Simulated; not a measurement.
# NbGa3: equation of state

One table from this session's results is given with a row withheld; the runs are named, their logs left out.

Program: an electronic-structure code. Level of theory: DFT LDA, scalar-relativistic. These are calculated values, not measurements.

**The system as given**

The structure is tetragonal, space group I4/mmm (No. 139). Conventional cell: a = 3.793 Å, b = 3.793 Å, c = 8.705 Å, α = 90.00°, β = 90.00°, γ = 90.00°. Around Nb (site symmetry 4/mmm) lie 12 Ga at 2.68 to 2.89 Å. Ga (site symmetry 4/mmm) has 4 Nb at 2.68 Å and 8 Ga at 2.89 Å in its first shell of neighbours. Around Ga (site symmetry -4m2) lie 8 Ga at 2.68 to 2.89 Å and 4 Nb at 2.89 Å.

Coordinates:

```cif
data_structure
_symmetry_space_group_name_H-M 'P 1'
_symmetry_Int_Tables_number 1
_cell_length_a 5.1125
_cell_length_b 5.1125
_cell_length_c 5.1125
_cell_angle_alpha 136.451
_cell_angle_beta 136.451
_cell_angle_gamma 63.284
_cell_volume 62.62
loop_
_atom_site_label
_atom_site_type_symbol
_atom_site_fract_x
_atom_site_fract_y
_atom_site_fract_z
_atom_site_occupancy
Nb1 Nb 0.00000 0.00000 0.00000 1
Ga1 Ga 0.50000 0.50000 0.00000 1
Ga2 Ga 0.75000 0.25000 0.50000 1
Ga3 Ga 0.25000 0.75000 0.50000 1
```

Atoms are numbered in the order of the input: Nb1, Ga2, Ga3, Ga4.

Set-up of the first run:

input.yaml reads:

```yaml
crystal:
  lattice:
    - [-1.8708684796, 1.8708684796, 4.2936258972]
    - [1.8708684796, -1.8708684796, 4.2936258972]
    - [1.8708684796, 1.8708684796, -4.2936258972]
  atoms:
    - { symbol: Nb, position: [0.0, 0.0, 0.0] }
    - { symbol: Ga, position: [0.5, 0.5, 0.0] }
    - { symbol: Ga, position: [0.75, 0.25, 0.5] }
    - { symbol: Ga, position: [0.25, 0.75, 0.5] }
kpoints:
  mp_grid: { grid: [14, 14, 14] }
  band_path:
    path:
      - [0.0, 0.0, 0.0]
      - [0.0, 0.0, 0.5]
      - [0.25, 0.25, 0.25]
      - [0.0, 0.5, 0.0]
      - [0.0, 0.0, 0.0]
      - [0.5, 0.5, -0.5]
      - [0.2974655067, 0.7025344933, -0.2974655067]
      - [-0.2974655067, 0.2974655067, 0.2974655067]
      - [0.0, 0.0, 0.0]
    npoints: 5
scf:
  occupations: { method: fermi_dirac, width: 0.05 }
hamiltonian:
  xc: lda
  pseudopotentials: { kind: all_electron, lapw: { basis_error: 0.0005 } }
output:
  forces: true
  stress: true
  eigenvalues: true
```

On the command line:

```console
$ dft run input.yaml --threads 1 --pin off --max-ram 4096MiB --backend cpu --events-out ev --progress --plain --runs-dir out
```

Among the steps run: Volume × 0.96, LAPW; Volume × 0.96, PAW; Volume × 0.96, crystal datasets; Volume × 0.99, LAPW; Volume × 0.99, PAW; Volume × 0.99, crystal datasets; Volume × 1.02, LAPW; Volume × 1.02, PAW; Volume × 1.02, crystal datasets; Volume × 1.06, LAPW; Volume × 1.06, PAW; Volume × 1.06, crystal datasets.

One table of the session follows, with a row left open; its other results are not shown here.

It belongs to the step «The equation of state». 

```
          method  volume (Å³/atom)  pressure (GPa)
            LAPW            15.028            0.04
            LAPW            15.498           -4.18
            LAPW            15.968           -7.69
            LAPW            16.594          -11.49
             PAW            15.028            0.00
             PAW            15.498               ?
             PAW            15.968           -7.72
             PAW            16.594          -11.52
crystal datasets            15.028            0.04
crystal datasets            15.498           -4.18
crystal datasets            15.968           -7.69
crystal datasets            16.594          -11.49
```

Estimate the missing values for PAW, 15.498.

As computed: pressure (GPa): -4.21. In the column «pressure (GPa)» it lies between crystal datasets, 15.968 (-7.69) and LAPW, 15.498 (-4.18).

To keep in mind: Shape and positions are held, so a fully relaxed modulus can be lower. Warnings in the runs' records: gradients without spin orbit, crystal datasets made.

Cost: 12 timed runs behind this (inputs of 4 atoms) took 19 s to 3.8 min of wall time each (median 79 s), on one thread of AMD EPYC 7R43 (Zen 3). The hosts were shared, and the program was a development build.
